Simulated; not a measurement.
**Levels of theory for K4HgAs2 (R-3m)**

All numbers come from an electronic-structure code. Calculated for a static, non-magnetic cell.

The cell is a 7-atom cell of K4HgAs2 started from a crystallographic database; cell and atoms were relaxed with r2SCAN. It is trigonal, R-3m (No. 166); a = 5.753 Å, c = 27.890 Å in the conventional setting, 38.07 Å³ an atom. Around K lie 3 As at 3.45 Å; around K lie 4 As at 3.30–3.48 Å; around Hg lie 2 As at 2.49 Å; around As lie 1 Hg at 2.49 Å and 7 K at 3.30–3.48 Å.

```cif
data_structure
_symmetry_space_group_name_H-M 'P 1'
_symmetry_Int_Tables_number 1
_cell_length_a 9.8722
_cell_length_b 9.8722
_cell_length_c 9.8722
_cell_angle_alpha 33.881
_cell_angle_beta 33.881
_cell_angle_gamma 33.881
_cell_volume 266.48
loop_
_atom_site_label
_atom_site_type_symbol
_atom_site_fract_x
_atom_site_fract_y
_atom_site_fract_z
_atom_site_occupancy
K1 K 0.38862 0.38862 0.38862 1
K2 K 0.61138 0.61138 0.61138 1
K3 K 0.20734 0.20734 0.20734 1
K4 K 0.79266 0.79266 0.79266 1
Hg1 Hg 0.00000 0.00000 0.00000 1
As1 As 0.08919 0.08919 0.08919 1
As2 As 0.91081 0.91081 0.91081 1
```

Relaxed lattice by functional, symmetry kept:

| functional | k mesh | a (Å) | c (Å) | volume (Å³/atom) |
| --- | --- | --- | --- | --- |
| PBE | 6×6×6 | 5.811 | 28.192 | 39.26 |
| r2SCAN | 6×6×6 | 5.753 | 27.890 | 38.07 |

Gaps on the r2SCAN cell, each the least over its mesh and the special points:

| level | k mesh | gap (eV) | kind | edges | least direct gap (eV) |
| --- | --- | --- | --- | --- | --- |
| PBE | 6×6×6 | 0.77 | indirect | F → Γ | 0.83 |
| PBE+SOC | 6×6×6 | 0.75 | direct | Γ | 0.75 |
| r2SCAN | 6×6×6 | 1.09 | indirect | F → Γ | 1.15 |
| HSE06 | 4×4×4 | 1.36 | indirect | F → Γ | 1.43 |
| PBE0 | 4×4×4 | 1.98 | indirect | F → Γ | 2.05 |

PBE, PBE+SOC: smearing of 0.02 eV; the others have fixed occupations.
Wave cutoffs: 420 eV, 500 eV (r2SCAN).

HSE06 gives an indirect gap of 1.36 eV, from F to Γ; the least direct gap is 1.43 eV at Γ. Spin-orbit coupling changes the PBE gap by -0.01 eV, to 0.75 eV, and turns it direct.

r2SCAN covers 54 % of the step from PBE to HSE06. For gaps to 0.1 eV, spin-orbit coupling (up to 0.08 eV here) is at the margin. The levels disagree on the kind of gap: direct with PBE+SOC; indirect with PBE, r2SCAN, HSE06, PBE0.

Only the levels marked +SOC include spin-orbit coupling.

Time and hardware: 7 timed runs behind this (inputs of 7 atoms) took 11 s to 1.8 min of wall time each (median 46 s), on 2 threads of AMD EPYC 7R13 (Zen 3), plus one NVIDIA H100 GPU for 3 of the runs. For example: PBE band structure, 16 s on 2 threads; r2SCAN single point, 21 s on 2 threads; PBE relaxation, 46 s on 2 threads; PBE0 single point, 71 s on one NVIDIA H100 GPU, with 2 threads; r2SCAN relaxation, 75 s on 2 threads; HSE06 single point, 1.8 min on one NVIDIA H100 GPU, with 2 threads. The times give a sense of scale, and aren't a controlled comparison. The hosts were shared with other jobs. The program was a development build.
